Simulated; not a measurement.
**Al2O3: melt and quench**

This session takes Al2O3 and sets out to follow a random packing through a hot liquid and a fast quench, and see what structure it leaves.

Program: an electronic-structure code. Level of theory: DFT PBE, scalar-relativistic, plane waves, PAW. These are calculated values, not measurements.

2 further runs of the same task are left out: 2 set aside as unsound or not needed.

### 1 The starting structure

The cell holds 25 atoms (Al10O15): a = 6.180 Å, b = 6.550 Å, c = 6.817 Å, α = 96.24°, β = 86.56°, γ = 89.37°.

It is the last frame of an earlier stage of the same melt, run at 2600 K.

The coordinates stand in the first input below.

### 2 Langevin stage at 1400 K

One k point, a Fermi-Dirac width of 0.121 eV and a fixed cell.

Contents of input.yaml:

```yaml
crystal:
  lattice:
    - [6.176618, 0.040383, 0.195782]
    - [0.040383, 6.539663, -0.364567]
    - [0.195782, -0.364567, 6.804297]
  atoms:
    - { symbol: Al, position: [0.3442664767, 0.1920304394, 0.1539394974] }
    - { symbol: Al, position: [0.3266286175, 0.8688528145, 0.4171528422] }
    - { symbol: Al, position: [0.8034863836, 0.8447226509, 0.3603155328] }
    - { symbol: Al, position: [0.9055418049, 0.8896162218, 0.0008453932] }
    - { symbol: Al, position: [0.5886519411, 0.5650567985, 0.624394157] }
    - { symbol: Al, position: [0.8220734558, 0.374181063, 0.1811823757] }
    - { symbol: Al, position: [0.1132500273, 0.1415099272, 0.6821497925] }
    - { symbol: Al, position: [0.3646278805, 0.6005959816, 0.0633888324] }
    - { symbol: Al, position: [0.5639260711, 0.1243656001, 0.7525151289] }
    - { symbol: Al, position: [0.0871395517, 0.5956214763, 0.6379173136] }
    - { symbol: O, position: [0.2775424324, 0.5983612967, 0.4523820615] }
    - { symbol: O, position: [0.3106245763, 0.5720338052, 0.7994386402] }
    - { symbol: O, position: [0.4792326479, 0.8949025337, 0.170436227] }
    - { symbol: O, position: [0.5692469399, 0.880714138, 0.5862133797] }
    - { symbol: O, position: [0.3029068272, 0.0498983409, 0.8755573222] }
    - { symbol: O, position: [0.2927891849, 0.1585648461, 0.4062300718] }
    - { symbol: O, position: [0.1265196675, 0.361735343, 0.1205569951] }
    - { symbol: O, position: [0.6796607597, 0.3132581681, 0.6039951007] }
    - { symbol: O, position: [0.5850106666, 0.4331798593, 0.1180986907] }
    - { symbol: O, position: [0.0285012176, 0.8511290682, 0.5132075581] }
    - { symbol: O, position: [0.8773173297, 0.0820586614, 0.240188137] }
    - { symbol: O, position: [0.7843573903, 0.5924164688, 0.377553071] }
    - { symbol: O, position: [0.1013283231, 0.7550530272, 0.1157425262] }
    - { symbol: O, position: [0.841232489, 0.6678101373, 0.7964220896] }
    - { symbol: O, position: [0.878797511, 0.1049979587, 0.8321326503] }
  symmetry: { detect: false }
basis:
  ecutwfc: 420
kpoints:
  mp_grid: { grid: [1, 1, 1], shift: [0.0, 0.0, 0.0] }
hamiltonian:
  xc: pbe
scf:
  occupations: { method: fermi_dirac, width: 0.1206 }
  lower_state_search: "off"
  convergence: { dr2_threshold: 1.0e-06 }
output:
  forces: true
  stress: true
md:
  timestep: 2.0
  n_steps: 240
  ensemble: nvt_langevin
  friction: 0.03
  temperature: 1400.0
  initial_velocities: maxwell_boltzmann
  seed: 96410
```

Command:

```sh
$ dft run input.yaml --threads 2 --pin off --max-ram 5120MiB --backend cpu --events-out ev --progress --plain --runs-dir out
```

Output (excerpt; [...] marks lines left out):

```text
Warning: scf.convergence.dr2_threshold = 1e-6 eV is looser than this run's default, which is 1e-7 eV or tighter. The error in the forces grows as the threshold's square root, so leave the key out unless less accurate forces are enough
Warning: output.stress: scf.convergence.dr2_threshold = 1e-6 eV is looser than the 2.5e-9 eV advised for a printed stress (1e-10 eV for each atom of the cell: 25). What an SCF threshold leaves in a stress goes as its square root, and in the free energy as the threshold itself, and one [...]
Warning: RAYON_NUM_THREADS=2 ignored (pool sized by the plan → 2); use --threads N
band count auto-derived: 86 (N_el = 120.0; filled up to band 60; 85 by the electrons, moments and atoms)
[...]
Pseudopotentials: kind: paw
Pseudopotential: Al, paw, valence charge 3, recommended cutoff 420 eV (normal), Al.paw
Pseudopotential: O, paw, valence charge 6, recommended cutoff 420 eV (normal), O.paw
Functional definition: PBE
[...]
Crystal: 25 atoms, lattice volume = 273.758 Å³
Basis set: ecut = 420 eV, 5339 PW (Γ), exchange–correlation on 90×90×96 points (8 copies of the dense FFT grid, shifted against one another)
Bands: 86, of which v1, the nominal top of the filled ones, is band 60 counted from 1 (59 counted from 0)
Symmetry: 1 space group operations
k-points: 1
[...]
SCF iter   1: F=—  HF=-13905.129714 eV  |F-HF|=—  |Δ(HF+E_count)|=         —  Δρ=8.41e-3  dr2=2.13e-1  ethr=1.77e-3  ⟨swp⟩=5.0  Hψ=350  notcnv=0  defer=17
[...]
md step     0: t =     0.00 fs  T =  1344.0 K  F+E_penalty+E_count = -13905.08726786 eV  E_kin = 4.343136 eV  P_inst = -5.0807 GPa  (7 SCF iters)
[...]
md step     9: t =    18.00 fs  T =  1558.3 K  F+E_penalty+E_count = -13907.11451603 eV  E_kin = 5.035768 eV  P_inst = -6.4307 GPa  (5 SCF iters)
[...]
md step    18: t =    36.00 fs  T =  1319.7 K  F+E_penalty+E_count = -13907.52526942 eV  E_kin = 4.264715 eV  P_inst = -3.8441 GPa  (5 SCF iters)
[...]
md step    27: t =    54.00 fs  T =  1477.5 K  F+E_penalty+E_count = -13908.68145843 eV  E_kin = 4.774561 eV  P_inst = -5.0887 GPa  (5 SCF iters)
[...]
md step    36: t =    72.00 fs  T =  1272.2 K  F+E_penalty+E_count = -13909.05958689 eV  E_kin = 4.111058 eV  P_inst = -2.9277 GPa  (5 SCF iters)
md step    37: t =    74.00 fs  T =  1323.5 K  F+E_penalty+E_count = -13909.03244182 eV  E_kin = 4.276887 eV  P_inst = -2.9761 GPa  (5 SCF iters)
md step    38: t =    76.00 fs  T =  1336.8 K  F+E_penalty+E_count = -13908.95337262 eV  E_kin = 4.319958 eV  P_inst = -2.8101 GPa  (5 SCF iters)
```

### 3 The log goes on: Langevin dynamics at 1400 K from the last frame before

Output, continued (excerpt; [...] marks lines left out):

```text
md step    39: t =    78.00 fs  T =  1221.9 K  F+E_penalty+E_count = -13908.78884229 eV  E_kin = 3.948538 eV  P_inst = -2.5651 GPa  (5 SCF iters)
[...]
md step    68: t =   136.00 fs  T =  1576.6 K  F+E_penalty+E_count = -13908.28660988 eV  E_kin = 5.094718 eV  P_inst = -3.6620 GPa  (5 SCF iters)
[...]
md step    97: t =   194.00 fs  T =  2145.6 K  F+E_penalty+E_count = -13907.65756638 eV  E_kin = 6.933406 eV  P_inst = -1.6262 GPa  (5 SCF iters)
[...]
md step   126: t =   252.00 fs  T =  1374.6 K  F+E_penalty+E_count = -13907.76631161 eV  E_kin = 4.442091 eV  P_inst = -4.9327 GPa  (5 SCF iters)
[...]
md step   154: t =   308.00 fs  T =  1215.4 K  F+E_penalty+E_count = -13908.62493480 eV  E_kin = 3.927682 eV  P_inst = -4.1979 GPa  (6 SCF iters)
md step   155: t =   310.00 fs  T =  1425.4 K  F+E_penalty+E_count = -13908.90552211 eV  E_kin = 4.606064 eV  P_inst = -4.6934 GPa  (5 SCF iters)
```

### 4 The output, continued: Langevin dynamics at 1400 K from the last frame before

The log, continued (excerpt; [...] marks lines left out):

```text
md step   156: t =   312.00 fs  T =  1379.8 K  F+E_penalty+E_count = -13909.21490661 eV  E_kin = 4.458843 eV  P_inst = -5.5783 GPa  (5 SCF iters)
[...]
md step   177: t =   354.00 fs  T =  1347.9 K  F+E_penalty+E_count = -13909.30579097 eV  E_kin = 4.355828 eV  P_inst = -0.4151 GPa  (5 SCF iters)
[...]
md step   198: t =   396.00 fs  T =  1331.8 K  F+E_penalty+E_count = -13909.24199242 eV  E_kin = 4.303796 eV  P_inst = -5.1208 GPa  (5 SCF iters)
[...]
md step   219: t =   438.00 fs  T =  1446.4 K  F+E_penalty+E_count = -13909.77210120 eV  E_kin = 4.674100 eV  P_inst = -2.7252 GPa  (5 SCF iters)
[...]
md step   239: t =   478.00 fs  T =  1219.2 K  F+E_penalty+E_count = -13909.32695451 eV  E_kin = 3.939735 eV  P_inst = -4.3486 GPa  (5 SCF iters)
[...]
md step   240: t =   480.00 fs  T =  1324.0 K  F+E_penalty+E_count = -13909.28670364 eV  E_kin = 4.278507 eV  P_inst = -4.8157 GPa  (6 SCF iters)
SCF converged after 6 iterations
Free energy (F): -13909.286704 eV
[...]
E sigma→0 (E₀):  -13909.283573 eV
Entropy (-TS):   -0.006262 eV (-0.250 meV/atom)
Fermi energy:    6.874570 eV
[...]
--- Forces (eV/Å), atoms counted from 1 ---
  atom   1  Al    -0.59940293    -0.47294652     0.65937073
  atom   2  Al    -2.81299409     1.77475013    -1.94551217
  atom   3  Al     2.88766529     2.77159901    -3.12913063
  atom   4  Al     1.10661581    -1.20028842     0.87342563
  atom   5  Al    -0.32537537    -2.61397839     2.13620157
  atom   6  Al     1.46110934    -2.03288815     0.28411387
  atom   7  Al     1.94880429     0.26870455    -2.21836030
  atom   8  Al     0.06233420     1.72602808    -0.49626547
[...]
--- Stress (GPa, compression-positive) ---
       -9.315462      -0.234486       1.854113
       -0.234458       1.361335       0.011131
        1.854116       0.011130     -11.501019
  P = ⅓ Tr σ = -6.4850 GPa (-64.850 kbar)
--- MD trajectory: 240 steps, t = 0.0 → 480.0 fs ---
  final state: T = 1324.0 K   F+E_penalty+E_count = -13909.28670364 eV   E_kin = 4.278507 eV
```

It took 4.3 min on 2 threads of AMD EPYC 7R43 (Zen 3), shared host; peak memory 0.43 GiB.

### 5 Frames and traces

The trajectory, every 18 steps (energies from step 0); msd is the mean square displacement from the start, the centre of mass held:

```csv
time (fs),T (K),potential energy change (meV/atom),pressure (GPa),msd O (Å²),msd Al (Å²)
0.0,1344,0.0,-5.1,0.000,0.000
36.0,1320,-97.5,-3.8,0.086,0.092
72.0,1272,-158.9,-2.9,0.070,0.108
108.0,1467,-146.3,0.6,0.098,0.131
144.0,1692,-137.7,-4.5,0.142,0.105
180.0,1778,-77.8,-2.2,0.112,0.118
216.0,1285,-13.4,0.9,0.174,0.165
252.0,1375,-107.2,-4.9,0.155,0.196
288.0,1218,-124.4,-1.5,0.262,0.166
324.0,1113,-160.3,-7.0,0.178,0.204
360.0,1259,-166.1,-0.3,0.206,0.173
396.0,1332,-166.2,-5.1,0.148,0.104
432.0,1150,-152.3,-2.7,0.151,0.144
468.0,1086,-195.4,-2.4,0.141,0.230
480.0,1324,-168.0,-4.8,0.140,0.244
```

time (fs), T (K) and a bar:
```
      0.0       1344 ###############
     20.0       1490 ####################
     42.0       1436 ##################
     62.0       1162 ########
     84.0        956 
    104.0       1443 ##################
    126.0       1244 ###########
    146.0       1642 ##########################
    166.0       1592 ########################
    188.0       1624 #########################
    208.0       1746 ##############################
    230.0       1554 #######################
    250.0       1511 #####################
    272.0       1340 ###############
    292.0       1181 #########
    314.0       1451 ###################
    334.0        988 #
    354.0       1348 ###############
    376.0       1251 ###########
    396.0       1332 ##############
    418.0       1096 #####
    438.0       1446 ###################
    460.0       1593 ########################
    480.0       1324 ##############
```

Pair distribution over the second half of the run:

```csv
r (Å),g O–O,g Al–O,g Al–Al
0.68,0.00,0.00,0.00
0.84,0.00,0.00,0.00
1.00,0.00,0.00,0.00
1.16,0.00,0.00,0.00
1.32,0.00,0.00,0.00
1.48,0.00,0.01,0.00
1.64,0.00,1.22,0.00
1.80,0.00,4.96,0.00
1.96,0.00,3.45,0.00
2.12,0.01,1.27,0.00
2.28,0.30,0.55,0.00
2.44,1.05,0.29,0.21
2.60,1.86,0.37,0.92
2.76,2.73,0.36,1.15
2.92,2.57,0.31,1.80
```

First peaks of g(r) (not always the tallest), and, where a minimum follows, the mean number of second-named atoms round a first-named one up to the next minimum:

```csv
pair,peak (Å),height,minimum (Å),neighbours
Al–O,1.80,5.0,2.44,4.7
```

### 6 Frames from the trajectory

Positions (Å) and forces (eV/Å):

```xyz
25
Lattice="6.177 0.040 0.196 0.040 6.540 -0.365 0.196 -0.365 6.804" Properties=species:S:1:pos:R:3:forces:R:3 pbc="T T T" time_fs=120.0 T=1174 dE=-3.3970
Al    2.147    1.138    1.054    0.365   -0.102   -0.165
Al    1.905    5.533    2.330   -0.879   -0.339   -2.085
Al    5.120    5.647    2.732    1.395    0.470   -2.569
Al    5.463    5.908   -0.101    0.992    0.168    1.137
Al    3.475    3.787    3.910   -0.702   -3.766    0.525
Al    5.225    2.078    1.464   -0.640    3.540   -1.447
Al    0.788    0.740    4.564   -0.085   -1.395    2.173
Al    1.830    3.632    0.156   -0.289    1.748    0.298
Al    3.747    0.579    4.958    0.247    2.896    2.937
Al    0.345    3.781    4.003    0.951    1.048    1.423
O     1.951    3.681    2.764    1.567    2.212    0.908
O     1.956    3.547    5.163    1.030   -0.556    0.247
O     2.990    6.061    0.806    0.456   -0.855    1.099
O     3.701    5.583    3.810   -0.524    0.062   -1.033
O     2.143    0.557    5.765    0.504    0.406   -0.544
O     1.605    0.821    2.988    0.702    0.271   -0.397
O     0.826    2.418    0.843   -2.157   -2.531    0.262
O     4.473    2.001    4.196   -0.865    0.361   -0.368
O     3.460    2.336    0.736    0.502    0.942    0.246
O     0.323    5.597    3.624    1.467    0.372   -0.259
O     5.268    0.474    1.930   -0.078   -2.880    0.215
O     5.188    3.900    2.780   -1.355   -2.391   -0.087
O     0.747    5.019    0.953   -0.870    0.793   -1.316
O     5.560    4.073    5.827   -0.528    0.020   -1.665
O     5.578    0.505    6.003   -1.204   -0.495    0.465
25
Lattice="6.177 0.040 0.196 0.040 6.540 -0.365 0.196 -0.365 6.804" Properties=species:S:1:pos:R:3:forces:R:3 pbc="T T T" time_fs=240.0 T=1247 dE=-2.4681
Al    2.289    1.095    0.791   -1.608    2.046   -0.237
Al    1.984    5.592    1.999    0.700    0.468   -0.081
Al    5.235    5.730    2.418   -0.699   -2.381   -0.071
Al    5.216    5.721   -0.134    0.796   -0.246    0.396
Al    4.068    3.539    3.903   -0.538   -1.171   -0.184
Al    5.135    2.229    1.199    0.735    0.650   -1.302
Al    0.740    0.685    4.457    1.360    2.292    2.990
Al    1.809    3.896   -0.044   -0.561   -2.561    1.702
Al    3.883    0.356    5.002   -1.102   -0.298    1.888
Al    1.229    4.346    4.108   -1.035   -1.954    1.507
O     2.077    3.829    2.623    0.039    2.160   -0.005
O     2.525    3.674    5.112    0.844    0.059   -0.606
O     3.316    5.708    0.772   -0.563   -0.185   -1.232
O     3.916    5.430    3.692    1.654   -0.331   -1.334
O     2.206    0.165    5.612   -0.319    0.485   -0.177
O     2.045    1.027    2.844   -0.739   -2.114   -1.085
O     0.762    2.178    0.354   -0.181    1.761    0.075
O     4.507    1.744    4.394    1.573    3.952   -2.417
O     3.335    2.551    0.390    1.214   -0.998    0.854
O     0.584    5.805    3.209   -1.373   -2.203   -0.236
O     5.149    0.557    1.737   -0.632    0.354    0.805
O     5.206    3.689    2.279   -1.234    0.745    1.281
O     0.599    5.428    0.561    2.777   -1.793    1.729
O     6.029    4.075    5.547   -0.359    0.020   -1.913
O     5.453    0.178    6.033   -0.750    1.245   -2.346
25
Lattice="6.177 0.040 0.196 0.040 6.540 -0.365 0.196 -0.365 6.804" Properties=species:S:1:pos:R:3:forces:R:3 pbc="T T T" time_fs=360.0 T=1259 dE=-4.1521
Al    1.731    1.361    0.693    2.202   -0.743    0.675
Al    2.461    5.907    2.087   -1.507   -1.846   -0.056
Al    5.409    5.667    2.299    2.192   -1.157    0.040
Al    5.184    5.759   -0.247   -1.063    1.610    0.658
Al    3.657    3.657    3.757   -0.053   -0.796   -0.512
Al    5.032    2.261    1.215   -1.495    0.041    0.200
Al    0.975    0.912    4.474   -1.918   -0.512   -0.976
Al    1.778    3.873    0.278    0.875    0.971   -0.320
Al    3.813    0.604    4.796    3.099    0.069    1.774
Al    0.894    4.214    4.075    0.991    1.171    0.381
O     2.046    4.087    2.785    1.975    0.288   -0.268
O     2.293    3.636    5.261   -0.413    0.582   -0.963
O     3.257    5.790    0.537    0.655   -1.327   -1.026
O     3.921    5.854    3.213   -1.618   -0.516    1.257
O     2.287    0.635    5.543   -1.619   -0.518    1.385
O     1.683    0.966    2.498    0.401    1.393    0.554
O     0.480    2.492    0.128    0.267    0.342    0.805
O     4.202    2.025    4.036    0.326    0.948   -0.317
O     3.182    2.523    0.945   -1.266    0.207   -1.835
O     0.502    5.968    3.353   -0.123   -1.544    1.616
O     5.341    0.537    1.604   -0.247    0.495    0.160
O     5.015    3.727    2.406    0.364    1.042   -0.211
O     0.673    5.174    0.966   -0.048   -0.848   -2.221
O     5.728    4.254    5.271   -1.790   -0.439    1.150
O     5.165    0.349    6.025   -0.185    1.090   -1.950
25
Lattice="6.177 0.040 0.196 0.040 6.540 -0.365 0.196 -0.365 6.804" Properties=species:S:1:pos:R:3:forces:R:3 pbc="T T T" time_fs=480.0 T=1324 dE=-4.1994
Al    1.977    1.310    0.864   -0.599   -0.473    0.659
Al    2.601    5.590    2.209   -2.813    1.775   -1.946
Al    5.329    5.536    2.277    2.888    2.772   -3.129
Al    5.134    5.957   -0.403    1.107   -1.200    0.873
Al    3.926    3.785    3.690   -0.325   -2.614    2.136
Al    5.077    2.387    1.324    1.461   -2.033    0.284
Al    0.895    0.466    4.578    1.949    0.269   -2.218
Al    1.689    3.961    0.030    0.062    1.726   -0.496
Al    4.033    1.400    5.458   -1.777    0.138   -1.882
Al    0.810    3.880    3.604    0.118    0.702    1.153
O     2.115    3.820    2.320    0.905    1.049    0.302
O     2.290    3.485    4.860   -1.041    0.669    0.964
O     3.303    5.506    0.524    0.348   -0.449   -0.757
O     3.949    5.542    3.259   -0.858   -0.244    1.628
O     2.195    0.537    5.694    2.810    0.676    1.606
O     1.916    0.821    2.715    0.409    0.375   -1.873
O     0.660    2.527    0.532    0.758   -0.412   -0.860
O     4.158    1.950    3.748    0.850    1.174    2.080
O     3.484    2.479    0.506   -0.521   -0.711   -2.723
O     0.598    5.689    3.088    0.424   -1.465    1.066
O     5.057    0.643    1.507    0.113   -1.840    0.239
O     5.460    3.737    2.327   -1.255    0.779    1.895
O     0.538    5.402    0.275   -0.812   -1.044   -0.157
O     5.558    4.235    5.011   -1.067   -0.241   -0.005
O     5.622    0.488    5.649   -3.134    0.624    1.162
```

### 7 The stages side by side

Means over the second half of each stage, earlier sessions' stages included (the first, hottest stages at a lower cutoff are left out); the pressure holds its kinetic part:

```csv
thermostat (K),duration (fs),mean T (K),mean P (GPa),mean potential energy over the last stage (meV/atom),largest msd at the end (Å²),wall time
4000,460,3997,8.1,391,2.35,5.3 min
2600,360,2465,2.5,208,0.78,3.5 min
1400,480,1309,-3.5,0,0.25,4.3 min
```

### 8 Summary of results

| quantity | value |
| --- | --- |
| 1400 K: length | 240 steps of 2 fs |
| 1400 K: temperature, first and last step | 1344 and 1324 K |
| 1400 K: temperature, second half | mean 1309 K, from 913 to 1864 K |

In words: Against a set 1400 K the second half averages 1309 K with a spread of 212 K (in equilibrium 25 atoms would scatter by about 229 K, over a far longer run). The set temperature drops by 2600 K in 840 fs, about 3×10^15 K/s: far faster than any laboratory quench, and in so small a cell the end may be disordered or ordered by chance. 480 fs on 25 atoms is far too short and small for converged averages.
